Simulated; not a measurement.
Ga2Pt:

```
CELL_PARAMETERS angstrom
0.00000 2.95550 2.95550
2.95550 0.00000 2.95550
2.95550 2.95550 0.00000
ATOMIC_POSITIONS crystal
Pt 0.00000 0.00000 0.00000
Ga 0.75000 0.75000 0.75000
Ga 0.25000 0.25000 0.25000
```

* Program: an electronic-structure code
* Task: single point
* Functional: PBEsol
* Potentials or basis: built-in PAW
* Cutoff: 420 eV (not typed: the program's choice for these potentials)
* k mesh: 8 × 8 × 8
* Occupations: fermi-dirac, width 0.05 eV
* Spin: no spin polarisation

On this cell: pressure 0.7 GPa; largest force zero by symmetry; band gap on the k mesh none (metal or under the smearing width).

The same run follows on a disturbed copy (atoms moved at random, drawn with an rms of 0.05 Å):

```
CELL_PARAMETERS angstrom
0.00000 2.95550 2.95550
2.95550 0.00000 2.95550
2.95550 2.95550 0.00000
ATOMIC_POSITIONS crystal
Pt 0.99019 0.99959 0.99898
Ga 0.76199 0.74453 0.74432
Ga 0.24677 0.23978 0.25491
```

Q: What does the disturbed cell give?

A: The energy (extrapolated to zero smearing) moves by +5.8 meV/atom; pressure 0.9 GPa; largest force 0.396 eV/Å; band gap on the k mesh none (metal or under the smearing width).

Forces on the atoms (eV/Å):
```
Pt  -0.118  0.345  0.152
Ga   0.100 -0.209 -0.278
Ga   0.018 -0.137  0.126
```

Stress tensor (GPa, compression positive):
```
 0.90  1.54  0.33
 1.54  0.82 -0.36
 0.33 -0.36  0.92
```

Caveats: the PAW data sets come from PBE, with cores solved anew for the run's functional, which leaves a small shift of forces and pressure.

Run times: of two timed runs behind this (PBEsol single point; inputs of 3 atoms), the shorter needed 1.2 s of wall time and the longer 12 s, on 2 threads of Arm Neoverse V2. Launch command: `dft run input.yaml --threads 2 --pin off --max-ram 5632MiB --backend cpu --events-out ev --progress --plain --runs-dir out`. The hosts were shared with other jobs. The program was a development build.
